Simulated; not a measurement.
Crystal: AlRh.

```
CELL_PARAMETERS angstrom
2.97732 0.00000 0.00000
0.00000 2.97732 0.00000
0.00000 0.00000 2.97732
ATOMIC_POSITIONS crystal
Rh 0.50000 0.50000 0.50000
Al 0.00000 0.00000 0.00000
```

The cell comes from a database or a generator and needn't be the stable form of this composition.

Base run:

| Item | Value |
| --- | --- |
| Program | unnamed code |
| Functional | LDA |
| Potentials or basis | all-electron LAPW, scalar-relativistic |
| Cutoff | 246 eV (chosen from the basis error) |
| Basis error allowed | 0.001 eV/atom |
| k mesh | 9 × 9 × 9 |
| Occupations | fermi-dirac, width 0.05 eV |
| Spin | no spin polarisation |

Its results: pressure -6.2 GPa.

**Question.** The run is repeated on the same cell with these changes: functional from LDA to PBEsol. What comes out?

**Answer.** Pressure -1.2 GPa.

PBEsol binds less tightly than LDA, so the same cell stands under more pressure.

Wall times with 2 atoms in the input: LDA band structure, 8.2 s; PBEsol band structure, 9.6 s. They ran on one thread of Arm Neoverse V2. Each time covers all that its run computed. The hosts were shared, and the program was a development build.
